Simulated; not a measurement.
BeSe under changes of volume

One of the cells (16.290 Å³/atom); the others are scaled copies at fixed shape and fractional positions:

```
Se Be
1.0
     0.00000    2.53500    2.53500
     2.53500    0.00000    2.53500
     2.53500    2.53500    0.00000
Se Be
1 1
Direct
  0.75000 0.75000 0.75000
  0.00000 0.00000 0.00000
```

| Property | Result |
| --- | --- |
| Program | unnamed code |
| Functional | PBEsol |
| Potentials or basis | built-in PAW |
| Cutoff | 420 eV (not typed: the program's choice for these potentials) |
| k mesh | 9 × 9 × 9 |
| Occupations | fermi-dirac, width 0.05 eV |
| Spin | no spin polarisation |

```tsv
volume (Å³/atom)	energy over the lowest point (meV/atom)	pressure (GPa)	gap on the mesh (eV)
15.313	41.31	9.2	2.33
15.639	24.89	6.9	2.38
15.965	?	?	?
16.290	5.04	2.9	2.47
16.616	0.84	1.2	2.52
16.942	0.00	-0.4	2.56
17.268	2.22	-1.8	2.60
```

What does the run at 15.965 Å³/atom give?

Energy over the lowest point 12.93 meV/atom; pressure 4.8 GPa; gap on the mesh 2.43 eV.

Worked out: A Birch-Murnaghan fit of order 3 (a polynomial in V^(-2/3)) to the other rows has its minimum at 16.86 Å³/atom with B0 = V·E''(V) = 80 GPa and B' = 3.8. It gives 12.93 meV/atom at 15.965 Å³/atom, against the run's 12.93, and -dE/dV = 4.8 GPa, against 4.8. A straight line through the other rows of the gap, of slope 2.26 eV per unit of ln V, gives 2.43 eV, against the run's 2.43.

Energies are extrapolated to zero smearing.

Caveats: odd divisions of the mesh miss points on the zone boundary, where band edges often lie, so the gap on the mesh can be too wide; the PAW data sets come from PBE, with cores solved anew for the run's functional, which leaves a small shift of forces and pressure.

A mesh can miss the band edges. Spin-orbit coupling on Se is left out.

Timing: 7 timed runs behind this (PBEsol single point; inputs of 2 atoms) needed 1.5 to 2.2 s of wall time each (median 1.7 s), on one thread of Intel Xeon at 2.3 GHz. Launch command: `dft run input.yaml --threads 1 --pin off --max-ram 3584MiB --backend cpu --events-out ev --progress --plain --runs-dir out`. The hosts were shared with other jobs. The program was a development build.
